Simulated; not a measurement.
Relaxed bulk NbAs2:

```cif
data_structure
_symmetry_space_group_name_H-M 'P 1'
_symmetry_Int_Tables_number 1
_cell_length_a 4.9600
_cell_length_b 4.9600
_cell_length_c 7.7728
_cell_angle_alpha 117.491
_cell_angle_beta 117.491
_cell_angle_gamma 39.614
_cell_volume 106.24
loop_
_atom_site_label
_atom_site_type_symbol
_atom_site_fract_x
_atom_site_fract_y
_atom_site_fract_z
_atom_site_occupancy
Nb1 Nb 0.15683 0.15683 0.19562 1
Nb2 Nb 0.84317 0.84317 0.80438 1
As1 As 0.40519 0.40519 0.10822 1
As2 As 0.59481 0.59481 0.89178 1
As3 As 0.85881 0.85881 0.47171 1
As4 As 0.14119 0.14119 0.52829 1
```

Miller indices refer to the conventional cell of C2/m (No. 12), a = 9.333 Å, b = 3.361 Å, c = 7.773 Å, α = 90.00°, β = 119.38°, γ = 90.00°.

The (001) slab of 12 planes, 13.2 Å thick with 15 Å of vacuum as cut; outer planes As (top) and As (bottom).

These are results of DFT PBEsol, scalar-relativistic, plane waves, PAW, not measurements. Plane waves to 420 eV, a k mesh through Γ of 11×8×1 on the computed 12-atom cell and Gaussian smearing (0.10 eV); no spin polarisation. The cell repeats along c with a dipole correction in the vacuum.

With the atoms at the bulk's places:

```yaml
Surface_energy_mean_of_both_faces: 1.98 J/m²
Work_function: 5.60 eV
```

(1) What changes when all atoms relax within this surface cell and its symmetry?

## Answers

(1) The energy falls by 0.401 J/m² a face, and the largest move is 0.96 Å.

```
Surface energy (mean of both faces) : 1.58 J/m²
Work function                       : 4.90 eV
```

```
plane (bottom to top) atoms spacing to next, bulk (Å) relaxed (Å) change (%)
                    1     As                      1.870        1.352       -27.7
                    2     Nb                      0.592        0.578        -2.3
                    3     As                      1.466        1.482        +1.1
                    4     As                      0.592        0.628        +6.1
                    5     Nb                      1.870        1.851        -1.0
                    6     As                      0.383        0.416        +8.7
                    7     As                      1.870        1.851        -1.0
                    8     Nb                      0.592        0.628        +6.1
                    9     As                      1.466        1.482        +1.1
                   10     As                      0.592        0.578        -2.3
                   11     Nb                      1.870        1.352       -27.7
                   12     As
```

Wall-clock times, where recorded: PBEsol single point (2 runs, 6 to 12 atoms), 55 s to 4.6 min each; PBEsol relaxation (12 atoms), 38 min. They ran on one thread of Intel Xeon Platinum 8375C (Ice Lake). Launch command: `dft run input.yaml --threads 1 --pin off --max-ram 2560MiB --backend cpu --events-out ev --progress --plain --runs-dir out`. Each time covers all that its run computed. The hosts were shared, and the program was a development build.
